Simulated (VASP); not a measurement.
The system is LaBi.

```
Bi La
1.0
     0.00000    3.28250    3.28250
     3.28250    0.00000    3.28250
     3.28250    3.28250    0.00000
Bi La
1 1
Direct
  0.50000 0.50000 0.50000
  0.00000 0.00000 0.00000
```

```yaml
Program: VASP 6.6.1
Task: single point
Functional: PBE
Potentials_or_basis: VASP PAW PBE potentials, release 64 (Bi_d, La)
Cutoff: 520 eV
k_mesh: 7 × 7 × 7
Occupations: fermi-dirac, width 0.05 eV
Spin: no spin polarisation
```

On this cell: pressure 2.2 GPa; largest force zero by symmetry; band gap on the k mesh none (metal or under the smearing width).

The same run follows on a disturbed copy (atoms moved at random, drawn with an rms of 0.05 Å):

```xyz
2
Lattice="0.0000 3.2825 3.2825 3.2825 0.0000 3.2825 3.2825 3.2825 0.0000" Properties=species:S:1:pos:R:3 pbc="T T T"
Bi    3.2264    3.2087    3.2929
La    0.0027    0.0030    0.0284
```

Task: What does the disturbed cell give?

Result: The energy (extrapolated to zero smearing) moves by +9.0 meV/atom; pressure 2.3 GPa; largest force 0.369 eV/Å; band gap on the k mesh none (metal or under the smearing width).

Forces on the atoms (eV/Å):
```
Bi   0.220  0.288  0.067
La  -0.220 -0.288 -0.067
```

Stress tensor (GPa, compression positive):
```
 2.30 -0.12 -0.03
-0.12  2.45 -0.03
-0.03 -0.03  2.12
```

Caveats: spin-orbit coupling is left out, which moves the levels of the heavy elements.

Cost: of two timed runs behind this (PBE single point; inputs of 2 atoms), the shorter took 32 s of wall time and the longer 3.5 min, on one MPI rank of Intel Xeon Platinum 8488C (Sapphire Rapids). Launch command: `mpirun -np 1 vasp_std > vasp.out`. The hosts were shared, so the times are rough.
